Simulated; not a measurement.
# Calculated gradients around a point defect for AlAs with sulfur replacing As

Defect: sulfur replacing As, cell charge +1, 54 atoms; a supercell of AlAs (zinc blende type, F-43m) built from an entry of the Crystallography Open Database (COD), with the ions relaxed around the defect (PBE).

```cif
data_Al27As26S
_symmetry_space_group_name_H-M 'F-43m'
_symmetry_Int_Tables_number 216
_cell_length_a 16.9824
_cell_length_b 16.9824
_cell_length_c 16.9824
_cell_angle_alpha 90.000
_cell_angle_beta 90.000
_cell_angle_gamma 90.000
loop_
_atom_site_label
_atom_site_type_symbol
_atom_site_symmetry_multiplicity
_atom_site_Wyckoff_symbol
_atom_site_fract_x
_atom_site_fract_y
_atom_site_fract_z
Al1 Al 16 e 0.4161 0.0839 0.4161
Al3 Al 24 g 0.7500 0.0840 0.7500
Al5 Al 48 h 0.7508 0.9168 0.5832
Al14 Al 4 d 0.7500 0.7500 0.7500
Al18 Al 16 e 0.0832 0.5832 0.9168
S S 4 a 0.5000 0.0000 0.5000
As29 As 48 h 0.6662 0.9992 0.6662
As32 As 16 e 0.8332 0.8332 0.6668
As36 As 16 e 0.1665 0.6665 0.8335
As42 As 24 f 0.0000 0.6664 0.0000
```

One atom of each set is listed; the run and its k-mesh use a cell of 54 atoms with edges of 12.01, 12.01, 12.01 Å.

All values are calculated (DFT, PBE, plane waves and PAW (field gradients read without the response of the frozen cores, which leaves them typically 4 to 6 % off), scalar-relativistic, 420 eV cutoff, Γ-centred 3×3×3 k-points, Fermi–Dirac smearing 0.01 eV, cell charge +1), not measured.

V_zz is the principal component of the electric field gradient with the largest magnitude, η = (V_xx − V_yy)/V_zz and C_Q = eQV_zz/h.

Moments used: Q(33S) = -69.40 mb; Q(27Al) = 146.6 mb; Q(75As) = 311.0 mb.

Q: List the sites by distance from the defect with their parameters.

A: The run is not spin-polarised.

```
site  atoms alike  distance (Å)  V_zz (10²¹ V/m²)     η  C_Q (MHz)
   S            1          0.00              0.00     –          0
 Al1            4          2.47              3.10  0.00       11.0
As29           12          3.99              2.75  0.24       20.6
 Al5           12          4.70              0.21  0.76      0.736
As42            6          5.67              0.19  0.63       1.39
 Al3            6          6.17             -0.39  0.65      -1.39
As32            4          6.93             -0.35  0.00      -2.59
As36            4          6.93             -0.44  0.00      -3.31
Al14            1          7.35              0.00     –          0
Al18            4          7.35             0.041  0.00      0.147
```

In the pure host every site is cubic and has no gradient, so all of these come from the defect and its images; values under about 0.05 can also be noise of the relaxation.

The impurity has 4 Al at 2.47 Å.

The defect repeats with the cell of 54 atoms, so it feels its images. Al3, As32, As36, Al14 and Al18 lie about as near to a second image as to the first, so V_zz and η there (zeros too) aren't those beside a lone defect. The relaxation keeps the site symmetry -43m of the start, so the impurity can't leave its site; a start off the site could end lower. A uniform background compensates the cell's charge.

The relaxation (3 steps) took 46 s of wall time (2.6 min of CPU time) and 6.9 GiB at its peak, on 4 threads of AMD EPYC 9R45 (Zen 5) (x86_64; 16 cores open to the job, memory cap 8.0 GiB, no GPU), a shared host with a load of 0.2 a core.
